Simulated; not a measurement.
# LiFeP (P4/nmm): equation of state

An exercise on one series of results from a longer session: the logs are not shown, and one member is left open.

Program: an electronic-structure code. Level of theory: DFT r²SCAN, scalar-relativistic, plane waves, PAW. These are calculated values, not measurements.

## The starting structure

The structure is tetragonal, space group P4/nmm (No. 129). Conventional cell: a = 3.720 Å, b = 3.720 Å, c = 5.970 Å, α = 90.00°, β = 90.00°, γ = 90.00°. Li (site symmetry 4mm) has 5 P at 2.59 to 2.75 Å and 4 Fe at 2.80 Å as nearest neighbours. Around Fe (site symmetry -4m2) lie 4 P at 2.27 Å. P (site symmetry 4mm) is surrounded by 4 Fe at 2.27 Å and 5 Li at 2.59 to 2.75 Å.

Coordinates:

```cif
data_structure
_symmetry_space_group_name_H-M 'P4/nmm:1'
_symmetry_Int_Tables_number 129
_cell_length_a 3.7201
_cell_length_b 3.7201
_cell_length_c 5.9702
_cell_angle_alpha 90.000
_cell_angle_beta 90.000
_cell_angle_gamma 90.000
_cell_volume 82.62
loop_
_atom_site_label
_atom_site_type_symbol
_atom_site_symmetry_multiplicity
_atom_site_Wyckoff_symbol
_atom_site_fract_x
_atom_site_fract_y
_atom_site_fract_z
_atom_site_occupancy
Li1 Li 2 c 0.00000 0.50000 0.65037 1
Fe1 Fe 2 a 0.00000 0.00000 0.00000 1
P1 P 2 c 0.50000 0.00000 0.78276 1
```

An earlier run at r²SCAN left this cell at 13.771 Å³/atom and 0.02 GPa (12×12×8 mesh). The large moments point both ways.

Volume factors to run: 0.980, 1.020, 0.960, 1.040.

Set-up of the first run:

input.yaml

```yaml
crystal:
  lattice:
    - [3.6951547611, 0.0, 0.0]
    - [0.0, 3.6951547611, 0.0]
    - [0.0, 0.0, 5.9301165872]
  atoms:
    - { symbol: Li, position: [0.0, 0.5, 0.6503737453] }
    - { symbol: Li, position: [0.5, 0.0, 0.3496262547] }
    - { symbol: Fe, position: [0.0, 0.0, 0.0], spin: 2.05 }
    - { symbol: Fe, position: [0.5, 0.5, 0.0], spin: -2.39 }
    - { symbol: P, position: [0.5, 0.0, 0.7827638114] }
    - { symbol: P, position: [0.0, 0.5, 0.2172361886] }
basis:
  ecutwfc: 500
  ecutrho_ratio: 4
kpoints:
  mp_grid: { grid: [12, 12, 8] }
hamiltonian:
  xc: r2scan
scf:
  occupations: { method: gaussian, width: 0.05 }
output:
  forces: true
  stress: true
  eigenvalues: true
  populations: true
magnetization:
  spin_polarized: true
relax:
  f_tol: 0.01
  max_steps: 40
  cell: { stress_tol: 0.1, fix: [volume] }
```

Run with:

```
dft run input.yaml --threads 4 --pin off --max-ram 10240MiB --backend cpu --events-out ev --progress --plain --runs-dir out
```

Steps of the session up to this table: At 0.980 of the relaxed volume; At 1.020 of the relaxed volume; Scaling the volume by 0.960; Volume × 1.040.

One of the session's tables, all rows but one given; the rest of the session is left out.

It belongs to the step «Energy and pressure against volume». 

```
volume (Å³/atom)  energy (meV/atom)  pressure (GPa)  moment of atom 4 (μB)
          13.220               4.80            2.81                  -2.00
          13.495                  ?               ?                      ?
          13.771               0.00            0.02                  -2.17
          14.046               1.02           -1.17                  -2.23
          14.321               4.00           -2.25                  -2.29
```

Q: Estimate the row for volume (Å³/atom) = 13.495 from the others.

Worked estimate for «energy (meV/atom)». A straight line through the neighbours (13.220, 4.80) and (13.771, 0.00) gives 4.80 + (0.00 − 4.80) × (13.495 − 13.220) / (13.771 − 13.220) = 2.40; a parabola fitted to 3 rows on both sides gives 1.26.

**Answer.** energy (meV/atom): 1.18; pressure (GPa): 1.35; moment of atom 4 (μB): -2.10. In «energy (meV/atom)» the line misses by +1.22 and the parabola by +0.08.

Caveats from the session: Warnings in the runs' records: stability check not made.

Wall times with 6 atoms in the input, where recorded: r2SCAN single point, 2.4 min; r2SCAN fixed-volume relaxation (4 runs), 2.6 to 3.5 min each. They ran on 4 threads of Intel Xeon 6975P-C (Granite Rapids). Each time covers all that its run computed. The hosts were shared, and the program was a development build.
